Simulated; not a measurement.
A relaxation computed with an electronic-structure code, from input to last step.

```yaml
crystal:
  lattice:
    - [2.6032081744, 0.0, 0.0]
    - [-1.3016040872, 2.2544444104, 0.0]
    - [0.0, 0.0, 4.1281241539]
  atoms:
    - { symbol: Ru, position: [0.3333333333, 0.6666666667, 0.25] }
    - { symbol: Ru, position: [0.6666666667, 0.3333333333, 0.75] }
basis:
  ecutwfc: 420
kpoints:
  mp_grid: { grid: [18, 18, 10] }
hamiltonian:
  xc: pbe
scf:
  occupations: { method: gaussian, width: 0.1 }
output:
  forces: true
  stress: true
  eigenvalues: true
relax:
  adjacent_minimum: "off"
  f_tol: 0.01
  max_steps: 30
  cell: { stress_tol: 0.1, fix: [volume] }
```

```bash
dft run input.yaml --threads 1 --pin off --max-ram 2560MiB --backend cpu --events-out ev --progress --plain --runs-dir out
```

All numbers below come from an electronic-structure code, DFT PBE, scalar-relativistic, plane waves, PAW.

The volume is held at 0.88 times that of the relaxed cell.

Of 4 frames 3 are shown, positions in Å and forces in eV/Å; the SCF threshold varies from step to step. Steps run on the plane waves of an earlier cell, with a Pulay correction in the pressure. The basis is chosen afresh for the last frame, the zero of the energies, and at times for earlier ones too; energy and pressure step there, also at an unchanged geometry.

```xyz
2
Lattice="2.6032 0.0000 0.0000 -1.3016 2.2544 0.0000 0.0000 0.0000 4.1281" Properties=species:S:1:pos:R:3:forces:R:3 pbc="T T T" step=1 free_energy_over_end_meV_per_atom=0.02 pressure_GPa=54.16
Ru    0.0000    1.5030    1.0320    0.0000    0.0000    0.0000
Ru    1.3016    0.7515    3.0961    0.0000    0.0000    0.0000
2
Lattice="2.6017 0.0000 0.0000 -1.3009 2.2532 0.0000 0.0000 0.0000 4.1329" Properties=species:S:1:pos:R:3:forces:R:3 pbc="T T T" step=2 free_energy_over_end_meV_per_atom=0.01 pressure_GPa=54.14
Ru    0.0000    1.5021    1.0332    0.0000    0.0000    0.0000
Ru    1.3009    0.7511    3.0996    0.0000    0.0000    0.0000
2
Lattice="2.6022 0.0000 0.0000 -1.3011 2.2536 0.0000 0.0000 0.0000 4.1312" Properties=species:S:1:pos:R:3:forces:R:3 pbc="T T T" step=4 free_energy_over_end_meV_per_atom=0.00 pressure_GPa=54.14
Ru    0.0000    1.5024    1.0328    0.0000    0.0000    0.0000
Ru    1.3011    0.7512    3.0984    0.0000    0.0000    0.0000
```

Time: 30 s on 1 thread of Intel(R) Xeon(R) Platinum 8259CL CPU @ 2.50GHz (Skylake/Cascade Lake), on a shared host, peak memory 0.44 GiB.